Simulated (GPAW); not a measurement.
Here is a GPAW 26.7.0 calculation.

The input run.py:

```python
import numpy as np
from ase.dft.bandgap import bandgap
from ase.io import read, write
from gpaw import GPAW, PW
from gpaw.response.df import DielectricFunction

atoms = read('POSCAR')

calc = GPAW(mode=PW(550),
            xc='PBE',
            kpts={'size': (6, 6, 5), 'gamma': True},
            occupations={'name': 'fermi-dirac', 'width': 0.001},
            nbands=33,
            convergence={'density': 1e-06},
            maxiter=150,
            txt='gpaw.txt')
atoms.calc = calc
energy = atoms.get_potential_energy()
calc.write('gs.gpw')
write('result.traj', atoms)
print(f'Energy: {energy:.6f} eV')
print('Fermi level:', round(calc.get_fermi_level(), 4), 'eV')
print(f'Gap: {bandgap(calc)[0]:.4f} eV, direct: {bandgap(calc, direct=True)[0]:.4f} eV')

for size in [(9, 9, 8)]:
    name = 'x'.join(str(n) for n in size)
    dense = calc.fixed_density(kpts={'size': size, 'gamma': True},
                               nbands=66, convergence={'bands': 60, 'eigenstates': 1e-7},
                               update_fermi_level=True, txt=f'dense-{name}.txt')
    dense.write(f'{name}.gpw', mode='all')
    df = DielectricFunction(f'{name}.gpw', frequencies=np.array([0.0]), hilbert=False, eta=0.001,
                            ecut=80, nbands=60, intraband=False, txt=f'df-{name}.txt')
    for xc in ['LR0.2']:
        for direction in ['x', 'y', 'z', [0, 1, 1], [1, 0, 1], [1, 1, 0]]:
            e0, e = df.get_macroscopic_dielectric_constant(xc=xc, direction=direction)
            print(f'{name} {xc} {direction}: {e0:.4f} without, {e:.4f} with local fields')
```

File POSCAR:

```
PbO
1.0
    3.9900000000      0.0000000000      0.0000000000
    0.0000000000      3.9900000000      0.0000000000
    0.0000000000      0.0000000000      5.0100000000
Pb O
2 2
Direct
    0.5000000000      0.0000000000      0.7600000000
    0.0000000000      0.5000000000      0.2400000000
    0.5000000000      0.5000000000      0.0000000000
    0.0000000000      0.0000000000      0.0000000000
```

Potentials or basis: GPAW PAW data sets (gpaw-data 1.2.1), pw.

Launch:

```bash
$ OMP_NUM_THREADS=1 python run.py
```

**Question.** Predict the electronic dielectric tensor (diagonal).

**Answer.** 6.98, 6.98, 6.34.

**Question.** Predict the band gap on the k mesh.

**Answer.** 1.12 eV, indirect (least direct gap 2.13 eV).

Electronic dielectric tensor:
```
6.98 0.00 0.00
0.00 6.98 0.00
0.00 0.00 6.34
```

Caveat: the long-wavelength limit can be off by a per cent or two; spin-orbit coupling is left out, which as a rule narrows the gap of such compounds by several tenths of an eV; an odd mesh through Γ misses points on the zone boundary, where band edges often lie. A hybrid or GW would open this gap; PBE tends to underestimate it.

Run time: a run of the GPAW calculation behind this (4 atoms in its input) took 6.8 min on one thread of Intel Xeon Platinum 8375C (Ice Lake). The host was shared, so the time is rough.
